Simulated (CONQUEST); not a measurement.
Crystal: CaO.

```
CELL_PARAMETERS angstrom
3.39914 0.00000 0.00000
0.00000 3.39914 0.00000
0.00000 0.00000 4.80711
ATOMIC_POSITIONS crystal
Ca 0.00000 0.00000 0.00000
Ca 0.50000 0.50000 0.50000
O 0.00000 0.00000 0.50000
O 0.50000 0.50000 0.00000
```

The cell is a database's computed one.

Base run:

```yaml
Program: CONQUEST 1.3
Functional: PBE
Potentials_or_basis: PseudoDojo NC PBE, DZ, grid cutoff 150 Ha
k_mesh: 8 × 8 × 6
Occupations: fermi-dirac, width 0.05 eV
Spin: no spin polarisation
```

Its results: band gap on the k mesh 3.72 eV; pressure 8.0 GPa.

The run is repeated on the same cell with these changes: potentials or basis from PseudoDojo NC PBE, DZ, grid cutoff 150 Ha to PseudoDojo NC PBE, SZP, grid cutoff 150 Ha. What comes out?

Band gap on the k mesh 3.30 eV; pressure 2.5 GPa.

Caveats: the atomic basis is small; the basis of atomic orbitals isn't converged, which shifts pressures, moduli and gaps; the run breaks the cell's symmetry a little.

A k mesh can miss the band edges.

Timing: of two timed runs behind this (PBE single point), the shorter took 41 s of wall time and the longer 1.8 min, on one thread of Intel Xeon Platinum 8488C (Sapphire Rapids). Launch command: `OMP_NUM_THREADS=1 Conquest`. The hosts were shared with other jobs.
